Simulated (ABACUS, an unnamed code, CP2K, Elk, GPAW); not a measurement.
## TiC: energy against volume and a worked fit

Symmetry: Fm-3m, No. 225, cubic system. Conventional cell: a = 4.331 Å, b = 4.331 Å, c = 4.331 Å, α = 90.00°, β = 90.00°, γ = 90.00°. Ti (site symmetry m-3m) is surrounded by 6 C at 2.17 Å. Around C (site symmetry m-3m) lie 6 Ti at 2.17 Å.

The cell is a database's computed one, not the measured one.

The cell was scaled at fixed shape and fractions and run with CP2K, POTENTIAL_UZH Ti GTH-PBE-q12, C GTH-PBE-q4; TZVP-MOLOPT-PBE-GTH basis; PBE, k mesh 11 × 11 × 11 on the cell of 2 atoms, fermi-dirac occupations of 0.05 eV, no spin polarisation, no spin-orbit coupling. Energies are those that the program minimises, any entropy of the smearing included. For a metal such a mesh isn't converged to the digits shown.

```csv
V (Å³/atom),energy over the lowest row (meV/atom)
9.5485,35.25
9.7516,15.84
9.9548,4.35
10.1580,0.00
10.3611,2.12
10.5643,?
10.7674,23.31
```

Fit the third-order Birch-Murnaghan form, give V0, B0 and B′, and predict the energy left open.

With y = (V0/V)^(2/3), E = E0 + (9 V0 B0/16) [(y - 1)³ B′ + (y - 1)² (6 - 4y)]. Least squares through the rows shown give V0 = 10.1898 Å³/atom, E0 = -0.08 meV, B0 = 251.3 GPa (1 eV/Å³ = 160.218 GPa) and B′ = 4.07, with a largest miss of 0.01 meV. At V = 10.5643 the form with these constants gives 10.07 meV; the run gave 10.08 meV an atom. Other set-ups at this level, from all their volumes (Å³/atom, GPa): ABACUS, PseudoDojo NC SR 0.4.1 PBE standard, plane waves: V0 10.173, B0 250.9; the unnamed code, unnamed-code PAW (earlier soft set): V0 10.167, B0 250.3; Elk, all-electron APW+lo, large basis: V0 10.170, B0 250.9; GPAW, GPAW PAW data sets (gpaw-data 1.2.1): V0 10.217, B0 250.8. Measured volume: 10.13 Å³/atom (a printed reference work), so the fit lies +0.6 % from it. The runs are for a static lattice.

Wall-clock times with 2 atoms in the input: PBE equation of state in the unnamed code, 8.7 s on one thread. The hosts were shared with other jobs. The unnamed code was a development build.
